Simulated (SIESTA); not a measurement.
The system is TiRh.

```
CELL_PARAMETERS angstrom
3.11520 0.00000 0.00000
0.00000 3.11520 0.00000
0.00000 0.00000 3.11520
ATOMIC_POSITIONS crystal
Rh 0.00000 0.00000 0.00000
Ti 0.50000 0.50000 0.50000
```

The cell comes from a database or a generator and needn't be the stable form of this composition.

```yaml
Program: SIESTA 5.4.2
Task: relaxation of cell and atoms
Functional: PBEsol
Potentials_or_basis: PseudoDojo 0.4 standard (PBEsol files)
Basis: DZP (energy shift 0.003 Ry; two zetas on semicore shells)
Grid_cutoff: 800 Ry
Energy_shift: 0.003 Ry
k_mesh: 7 × 7 × 7
Occupations: fermi-dirac, width 0.05 eV
Spin: no spin polarisation
```

At the start: pressure -7.6 GPa; volume 15.12 Å³/atom.

Where does the relaxation end?

Over 4 steps the energy falls by 15.5 meV/atom and the volume is 14.53 Å³/atom (-3.9 %); space group Pm-3m (No. 221, to 0.05 Å).

The path:
```csv
step,energy change (eV),largest force (eV/Å),pressure (GPa),volume (Å³)
1,0.0000,0.0000,-7.58,30.23
2,-0.0302,0.0000,-1.06,29.20
3,0.0186,0.0000,12.06,27.59
4,-0.0310,0.0000,-0.09,29.06
```

Final structure:
```yaml
crystal:
  lattice:
    - [3.07432, 0.00000, 0.00000]
    - [0.00000, 3.07432, 0.00000]
    - [0.00000, 0.00000, 3.07432]
  atoms:
    - { symbol: Rh, position: [0.00000, 0.00000, 0.00000] }
    - { symbol: Ti, position: [0.50000, 0.50000, 0.50000] }
```

Caveat: the basis of atomic orbitals isn't converged, which shifts pressures, moduli and gaps.

Run time: the PBEsol cell relaxation behind this (2 atoms in its input) needed 3.1 min on one thread of AMD EPYC 9R45 (Zen 5). Launch command: `siesta < TiRh.fdf > TiRh.out 2>&1`. The host was shared, so the time is rough.
